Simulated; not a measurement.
The system is CaNi3.

```
Ni Ca
1.0
     2.48857    1.43678    7.99706
    -2.48857    1.43678    7.99706
     0.00000   -2.87355    7.99706
Ni Ca
9 3
Direct
  0.50000 0.50000 0.50000
  0.33253 0.33253 0.33253
  0.66747 0.66747 0.66747
  0.58020 0.08266 0.58020
  0.58020 0.58020 0.08266
  0.08266 0.58020 0.58020
  0.41980 0.91734 0.41980
  0.41980 0.41980 0.91734
  0.91734 0.41980 0.41980
  0.00000 0.00000 0.00000
  0.14031 0.14031 0.14031
  0.85969 0.85969 0.85969
```

The cell is a database's computed one.

- Program: an electronic-structure code
- Task: relaxation of cell and atoms
- Functional: PBEsol
- Dispersion: D3(BJ)
- Potentials or basis: built-in PAW
- Cutoff: 420 eV (not typed: the program's choice for these potentials)
- k mesh: 6 × 6 × 6
- Occupations: fermi-dirac, width 0.05 eV
- Spin: collinear spin, ferromagnetic start
- Starting moments: [1.0, 1.0, 1.0, 1.0, 1.0, 1.0, 1.0, 1.0, 1.0, 0.0, 0.0, 0.0] μB

At the start: volume 14.30 Å³/atom.

Task: How do energy, volume and symmetry change on relaxing?

Result: It ends after 5 steps and the volume is 13.34 Å³/atom (-6.7 %); space group R-3m (No. 166, to 0.05 Å); moment 1.95 μB per cell.

Step by step:
```tsv
step	energy change (eV)	largest force (eV/Å)	volume (Å³)
1	0.0000	0.0783	171.56
2	-0.2847	0.1454	162.61
3	-0.3034	0.1606	159.63
4	-0.3077	0.0098	160.12
5	-0.3052	0.0100	160.12
```

Final structure:
```
CELL_PARAMETERS angstrom
2.42284 1.39883 7.87440
-2.42284 1.39883 7.87440
0.00000 -2.79766 7.87440
ATOMIC_POSITIONS crystal
Ni 0.50000 0.50000 0.50000
Ni 0.33258 0.33258 0.33258
Ni 0.66742 0.66742 0.66742
Ni 0.58068 0.08225 0.58068
Ni 0.58068 0.58068 0.08225
Ni 0.08225 0.58068 0.58068
Ni 0.41932 0.91775 0.41932
Ni 0.41932 0.41932 0.91775
Ni 0.91775 0.41932 0.41932
Ca 0.00000 0.00000 0.00000
Ca 0.14052 0.14052 0.14052
Ca 0.85948 0.85948 0.85948
```

Caveat: the plane-wave basis is chosen anew once the cell has moved, so the energies of steps on either side of that aren't comparable; the PAW data sets come from PBE, with cores solved anew for the run's functional, which leaves a small shift of forces and pressure.

The PBEsol+D3(BJ) cell relaxation behind this (12 atoms in its input) took 3 min (wall time) on 2 threads of Intel Xeon Platinum 8559C (Emerald Rapids). Launch command: `dft run input.yaml --threads 2 --pin off --max-ram 5120MiB --backend cpu --events-out ev --progress --plain --runs-dir out`. The host was shared with other jobs. The program was a development build.
